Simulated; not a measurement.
Crystal: Na.

```
Na
1.0
     3.76700    0.00000    0.00000
    -1.88350    3.26232    0.00000
     0.00000    0.00000    6.15400
Na
2
Cartesian
  1.8835 1.0874 4.6155
  0.0000 2.1749 1.5385
```

This isn't the form of Na at room conditions, which is bcc.

Base run:

| Item | Value |
| --- | --- |
| Program | unnamed code |
| Functional | r2SCAN |
| Potentials or basis | all-electron LAPW, scalar-relativistic |
| Cutoff | 71 eV |
| Density cutoff | 285 eV |
| Basis error allowed | 0.001 eV/atom |
| k mesh | 8 × 8 × 5 |
| Occupations | fermi-dirac, width 0.05 eV |
| Spin | no spin polarisation |

Its results: pressure 0.0 GPa.

Q: The run is repeated on the same cell with these changes: functional from r2SCAN to LDA. What comes out?

A: Pressure -0.9 GPa.

Not every run made on this cell is shown here.

Wall times with 2 atoms in the input: LDA band structure, 3 s; r2SCAN band structure, 3.9 s. They ran on one thread of Arm Neoverse V1. This isn't a like-for-like benchmark. The hosts were shared with other jobs. The program was a development build.
